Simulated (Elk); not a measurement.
# NbRu (Pm-3m) in Elk: equation of state, part 2 of 2

Elk 11.2.3 (patched build). The steps go on from the part before.

### Step 5. Equation of state, PBEsol, 16.46 Å³/atom (volume scaled by 1.02)

The input, elk.in:

```
tasks
  0

xctype
  22

rgkmax
  10.0

gmaxvr
  20.0

lmaxapw
  10

lmaxo
  8

nrmtscf
  1.5

nxlo
  2

lorbcnd
  .true.

nempty
  8

epspot
  1e-06

epsengy
  1e-05

maxscl
  120

stype
  3

swidth
  0.001837466

tforce
  .true.

sppath
  './'

avec
  6.05673608229 0.00000000000 0.00000000000
  0.00000000000 6.05673608229 0.00000000000
  0.00000000000 0.00000000000 6.05673608229

atoms
  2
  'Ru.in'
  1
  0.5000000000 0.5000000000 0.5000000000   0.000 0.000 0.000
  'Nb.in'
  1
  0.0000000000 0.0000000000 0.0000000000   0.000 0.000 0.000

ngridk
  8 8 8
```

The input, Ru.in:

```
 'Ru'                                       : spsymb
 'ruthenium'                                : spname
  -44.0000                                  : spzn
   184239.3393                              : spmass
  0.301511E-06    2.4400    45.0592    600    : rminsp, rmt, rmaxsp, nrmt
  15                                        : nstsp
   1   0   1   2.00000  T                   : nsp, lsp, ksp, occsp, spcore
   2   0   1   2.00000  T
   2   1   1   2.00000  T
   2   1   2   4.00000  T
   3   0   1   2.00000  T
   3   1   1   2.00000  T
   3   1   2   4.00000  T
   3   2   2   4.00000  T
   3   2   3   6.00000  T
   4   0   1   2.00000  F
   4   1   1   2.00000  F
   4   1   2   4.00000  F
   4   2   2   4.00000  F
   4   2   3   3.00000  F
   5   0   1   1.00000  F
   1                                        : apword
    0.1500   0  F                           : apwe0, apwdm, apwve
   0                                        : nlx
   6                                        : nlorb
   0   2                                    : lorbl, lorbord
    0.1500   0  F                           : lorbe0, lorbdm, lorbve
    0.1500   1  F
   1   2                                    : lorbl, lorbord
    0.1500   0  F                           : lorbe0, lorbdm, lorbve
    0.1500   1  F
   2   2                                    : lorbl, lorbord
    0.1500   0  F                           : lorbe0, lorbdm, lorbve
    0.1500   1  F
   0   2                                    : lorbl, lorbord
    0.1500   0  F                           : lorbe0, lorbdm, lorbve
   -2.8048   0  T
   1   2                                    : lorbl, lorbord
    0.1500   0  F                           : lorbe0, lorbdm, lorbve
   -1.6670   0  T
   2   2                                    : lorbl, lorbord
    0.1500   0  F                           : lorbe0, lorbdm, lorbve
   -0.1922   0  T
```

The input, Nb.in:

```
 'Nb'                                       : spsymb
 'niobium'                                  : spname
  -41.0000                                  : spzn
   169357.9704                              : spmass
  0.312348E-06    2.4400    48.5558    600    : rminsp, rmt, rmaxsp, nrmt
  15                                        : nstsp
   1   0   1   2.00000  T                   : nsp, lsp, ksp, occsp, spcore
   2   0   1   2.00000  T
   2   1   1   2.00000  T
   2   1   2   4.00000  T
   3   0   1   2.00000  T
   3   1   1   2.00000  T
   3   1   2   4.00000  T
   3   2   2   4.00000  T
   3   2   3   6.00000  T
   4   0   1   2.00000  F
   4   1   1   2.00000  F
   4   1   2   4.00000  F
   4   2   2   3.00000  F
   4   2   3   1.00000  F
   5   0   1   1.00000  F
   1                                        : apword
    0.1500   0  F                           : apwe0, apwdm, apwve
   0                                        : nlx
   6                                        : nlorb
   0   2                                    : lorbl, lorbord
    0.1500   0  F                           : lorbe0, lorbdm, lorbve
    0.1500   1  F
   1   2                                    : lorbl, lorbord
    0.1500   0  F                           : lorbe0, lorbdm, lorbve
    0.1500   1  F
   2   2                                    : lorbl, lorbord
    0.1500   0  F                           : lorbe0, lorbdm, lorbve
    0.1500   1  F
   0   2                                    : lorbl, lorbord
    0.1500   0  F                           : lorbe0, lorbdm, lorbve
   -2.1446   0  T
   1   2                                    : lorbl, lorbord
    0.1500   0  F                           : lorbe0, lorbdm, lorbve
   -1.2440   0  T
   2   2                                    : lorbl, lorbord
    0.1500   0  F                           : lorbe0, lorbdm, lorbve
   -0.1141   0  T
```

Potentials or basis: APW+lo converged.

Started as:

```console
> OMP_NUM_THREADS=2 elk
```

INFO.OUT:

```text
┌─────────────────────────┐
│ Elk code version 11.2.3 │
└─────────────────────────┘

All units are atomic (Hartree, Bohr, etc.)

┌─────────────────────────────────────────────────┐
│ Ground-state run starting from atomic densities │
└─────────────────────────────────────────────────┘

Lattice vectors :
   6.056736082       0.000000000       0.000000000
   0.000000000       6.056736082       0.000000000
   0.000000000       0.000000000       6.056736082

Reciprocal lattice vectors :
   1.037387996       0.000000000       0.000000000
   0.000000000       1.037387996       0.000000000
   0.000000000       0.000000000       1.037387996

Unit cell volume      :    222.1856212
Brillouin zone volume :    1.116409838

Muffin-tin inner radius fraction :   0.1000000000E-01

Nuclei treated as point charges

Species : 1 (Ru)
 parameters loaded from : Ru.in
 name : ruthenium
 nuclear charge    :   -44.00000000
 electronic charge :    44.00000000
 atomic mass :    184239.3393
 muffin-tin radius :    2.440000000
 number of radial points in muffin-tin :    897
 inner part over the whole radius :   0.9992370078E-02
 number on inner part of muffin-tin    :    644
 approximate nuclear radius :   0.8462081736E-04
 number of mesh points to nuclear radius :    333
 atomic positions (lattice), magnetic fields (Cartesian) :
  1 :   0.00000000  0.00000000  0.00000000    0.00000000  0.00000000  0.00000000

Species : 2 (Nb)
 parameters loaded from : Nb.in
 name : niobium
 nuclear charge    :   -41.00000000
 electronic charge :    41.00000000
 atomic mass :    169357.9704
 muffin-tin radius :    2.440000000
 number of radial points in muffin-tin :    897
 inner part over the whole radius :   0.9910816186E-02
 number on inner part of muffin-tin    :    643
 approximate nuclear radius :   0.8268951942E-04
 number of mesh points to nuclear radius :    330
 atomic positions (lattice), magnetic fields (Cartesian) :
  1 :   0.50000000  0.50000000  0.50000000    0.00000000  0.00000000  0.00000000

Total number of atoms per unit cell :    2
Total muffin-tin volume :    121.6993011
 ratio of muffin-tin to unit cell volume :   0.5477370695

Spin treatment :
 spin-unpolarised

Number of Bravais lattice symmetries :   48
Number of crystal symmetries         :   48
Crystal has inversion symmetry
[... 135 lines left out ...]
  species : 1 (Ru)
   atom 1                    :    42.44219801     ( -0.9776594467E-06)
  species : 2 (Nb)
   atom 1                    :    38.41427207     (  0.2256314612E-05)
 total in muffin-tins        :    80.85647007
 total calculated charge     :    85.00015702
 total charge                :    85.00000000
 error                       :   0.1570150640E-03

RMS change in Kohn-Sham potential (target) :   0.1043154669     (  0.1000000000E-05)
Absolute change in total energy (target)   :   0.9219938108E-01 (  0.1000000000E-04)

[... 15 loops left out; their totals and residuals stand in TOTENERGY.OUT and RMSDVS.OUT ...]

┌──────────────────┐
│ Loop number : 18 │
└──────────────────┘

Energies :
 Fermi                       :     0.48670446923055
 sum of occupied eigenvalues :     -4957.2343789590
 electron kinetic            :      8663.5763284558
 core electron kinetic       :      8450.9251185259
 Coulomb                     :     -16763.100075123
 Coulomb potential           :     -13294.410594830
 nuclear-nuclear             :     -1086.0544181222
 electron-nuclear            :     -18087.010338444
 Madelung                    :     -10115.894777708
 xc potential                :     -326.40011258481
 exchange                    :     -243.39516042572
 correlation                 :     -5.0484931665842
 electron entropic           :    -0.11898725320867E-02
 total energy                :     -8347.9685901323
[... 9 lines left out ...]
Charges :
 core                        :    56.00000000
 valence                     :    29.00000000
 interstitial                :    3.772344578
 muffin-tins (core leakage)
  species : 1 (Ru)
   atom 1                    :    42.50533695     ( -0.9872394990E-06)
  species : 2 (Nb)
   atom 1                    :    38.72231847     (  0.2001406475E-05)
 total in muffin-tins        :    81.22765542
 total calculated charge     :    85.00012372
 total charge                :    85.00000000
 error                       :   0.1237219118E-03

RMS change in Kohn-Sham potential (target) :   0.1397685185E-07 (  0.1000000000E-05)
Absolute change in total energy (target)   :   0.4005727533E-05 (  0.1000000000E-04)

Convergence targets achieved

┌──────────────────┐
│ Loop number : 19 │
└──────────────────┘

Energies :
 Fermi                       :     0.48670446800583
 sum of occupied eigenvalues :     -4957.2343787544
 electron kinetic            :      8663.5763284607
 core electron kinetic       :      8450.9251185891
 Coulomb                     :     -16763.100075333
 Coulomb potential           :     -13294.410594636
 nuclear-nuclear             :     -1086.0544181222
 electron-nuclear            :     -18087.010339073
 Madelung                    :     -10115.894778015
 xc potential                :     -326.40011257910
 exchange                    :     -243.39516044140
 correlation                 :     -5.0484931663666
 electron entropic           :    -0.11898725409074E-02
 total energy                :     -8347.9685903525
[... 9 lines left out ...]
Charges :
 core                        :    56.00000000
 valence                     :    29.00000000
 interstitial                :    3.772344554
 muffin-tins (core leakage)
  species : 1 (Ru)
   atom 1                    :    42.50533700     ( -0.9872412647E-06)
  species : 2 (Nb)
   atom 1                    :    38.72231844     (  0.2001407573E-05)
 total in muffin-tins        :    81.22765545
 total calculated charge     :    85.00012372
 total charge                :    85.00000000
 error                       :   0.1237219152E-03

┌──────────────────────────────┐
│ Self-consistent loop stopped │
└──────────────────────────────┘

Wrote STATE.OUT

Warning : forces can be off the total's slope at a low rgkmax or by a GGA

Forces :
 species :    1 (Ru)
  atom :    1
   Hellmann-Feynman          :    -0.00000000   -0.00000000    0.00000000
   IBS                       :     0.00000000    0.00000000    0.00000000
   total force               :     0.00000000    0.00000000    0.00000000
   total magnitude           :     0.00000000
 species :    2 (Nb)
  atom :    1
   Hellmann-Feynman          :     0.00000000   -0.00000000    0.00000000
   IBS                       :    -0.00000000    0.00000000    0.00000000
   total force               :    -0.00000000   -0.00000000    0.00000000
   total magnitude           :     0.00000000
```

stdout:

```text
┌─────────────────────────────────┐
│ Elk code version 11.2.3 started │
└─────────────────────────────────┘

Info(readinput): the functional depends on the density's gradient
 twice the muffin-tin radial points are taken where nrmtscf is not given

┌──────────────────┐
│ Current task : 0 │
└──────────────────┘

Info(findsymcrys): atomic basis shift (lattice) :
  0.5000000000      0.5000000000      0.5000000000
See GEOMETRY.OUT for new atomic positions

┌──────────────────┐
│ Elk code stopped │
└──────────────────┘
```

EQATOMS.OUT:

```text
Species :    1 (Ru)
 atom    1 is equivalent to atom(s)
   1

Species :    2 (Nb)
 atom    1 is equivalent to atom(s)
   1
```

What came out:

| Quantity | Value |
| --- | --- |
| Free energy | -227159.7977 eV |
| Band gap on the k mesh | none (metal or under the smearing width) |
| Density of states at the Fermi level | 4.10 states/eV per cell |

### Step 6. Equation of state, PBEsol, 16.79 Å³/atom (volume scaled by 1.04)

elk.in: that of step 5 with these lines changed.

```diff
@@ -52,5 +52,5 @@
 avec
-  6.05673608229 0.00000000000 0.00000000000
-  0.00000000000 6.05673608229 0.00000000000
-  0.00000000000 0.00000000000 6.05673608229
+  6.09606663956 0.00000000000 0.00000000000
+  0.00000000000 6.09606663956 0.00000000000
+  0.00000000000 0.00000000000 6.09606663956
```

Ru.in is that of step 5.

Nb.in is that of step 5.

Potentials or basis: APW+lo converged.

Started as:

```console
> OMP_NUM_THREADS=2 elk
```

Results (log left out):

| Property | Result |
| --- | --- |
| Free energy | -227159.7356 eV |
| Band gap on the k mesh | none (metal or under the smearing width) |
| Density of states at the Fermi level | 4.19 states/eV per cell |

### Step 7. Equation of state, PBEsol, 17.11 Å³/atom (volume scaled by 1.06)

elk.in: that of step 6 with these lines changed.

```diff
@@ -52,5 +52,5 @@
 avec
-  6.09606663956 0.00000000000 0.00000000000
-  0.00000000000 6.09606663956 0.00000000000
-  0.00000000000 0.00000000000 6.09606663956
+  6.13489613632 0.00000000000 0.00000000000
+  0.00000000000 6.13489613632 0.00000000000
+  0.00000000000 0.00000000000 6.13489613632
```

Ru.in is that of step 6.

Nb.in is that of step 6.

Started as:

```console
> OMP_NUM_THREADS=2 elk
```

The run converged. Its results:

- Free energy: -227159.6600 eV
- Band gap on the k mesh: none (metal or under the smearing width)
- Density of states at the Fermi level: 4.28 states/eV per cell

### Step 8. Equation of state, PBEsol

Potentials or basis: APW+lo converged.

No new run: the results of the series are fitted here.

What came out:

- Equilibrium volume: 15.48 Å³/atom
- Bulk modulus: 252 GPa
- Pressure derivative of the bulk modulus: 4.3

Energy against volume, from the lowest point:
| volume (Å³/atom) | energy (meV/atom) |
| --- | --- |
| 15.171 | 5.00 |
| 15.494 | 0.00 |
| 15.817 | 5.51 |
| 16.139 | 20.47 |
| 16.462 | 43.87 |
| 16.785 | 74.92 |
| 17.108 | 112.69 |
